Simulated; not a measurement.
## InBi: single point with PBEsol

InBi:

```
Bi In
1.0
     4.95890    0.00000    0.00000
     0.00000    4.95890    0.00000
     0.00000    0.00000    4.83960
Bi In
2 2
Direct
  0.49615 0.00385 0.59779
  0.00797 0.51497 0.39138
  0.49966 0.50551 0.00265
  0.00632 0.99733 0.00303
```

The cell isn't the ideal one: atoms moved at random, drawn with an rms of 0.05 Å.

```yaml
Program: an electronic-structure code
Task: single point
Functional: PBEsol
Potentials_or_basis: all-electron LAPW, scalar-relativistic
Cutoff: 215 eV (chosen from the basis error)
Basis_error_allowed: 0.001 eV/atom
k_mesh: 6 × 6 × 6
Occupations: fermi-dirac, width 0.05 eV
Spin: no spin polarisation
```

```yaml
Pressure: -0.9 GPa
Largest_force: 0.296 eV/Å
Band_gap_on_the_k_mesh: none (metal or under the smearing width)
Loewdin_charges: Bi +0.13, +0.14; In -0.10, -0.09 e
```

Forces on the atoms (eV/Å):
```
Bi   0.124  0.071  0.186
Bi  -0.131 -0.208  0.128
In   0.125 -0.076 -0.147
In  -0.118  0.214 -0.167
```

Stress tensor (GPa, compression positive):
```
-1.00  0.00 -0.40
 0.00 -0.95 -0.48
-0.40 -0.48 -0.69
```

Levels at points of the mesh, in eV from the Fermi level:
```
              k point  band 55  band 56  band 57  band 58  band 59  band 60  band 61  band 62
   (0.00, 0.00, 0.00)    -3.32    -2.70    -2.10     0.79     1.15     1.16     3.21     3.22
  (0.00, 0.00, -0.50)    -1.89    -1.87    -1.13    -1.09    -0.90     0.99     2.75     3.56
  (0.00, -0.50, 0.00)    -1.79    -1.77    -1.76    -1.53     1.27     1.36     2.81     2.91
 (0.00, -0.50, -0.50)    -1.30    -1.17    -0.87    -0.69    -0.10     0.10     1.82     1.98
  (-0.50, 0.00, 0.00)    -1.82    -1.77    -1.74    -1.53     1.26     1.36     2.81     2.91
 (-0.50, 0.00, -0.50)    -1.32    -1.17    -0.86    -0.71    -0.09     0.09     1.82     1.99
 (-0.50, -0.50, 0.00)    -1.09    -0.98     0.24     0.30     0.63     0.65     0.68     0.90
(-0.50, -0.50, -0.50)    -4.13    -4.12    -3.67    -3.60     4.24     4.25     5.77     5.86
```

It took 2.5 min on 2 threads of Arm Neoverse V2, on a shared host, peak memory 1.1 GiB.

Caveat: spin-orbit coupling is left out, which moves the levels of the heavy elements.
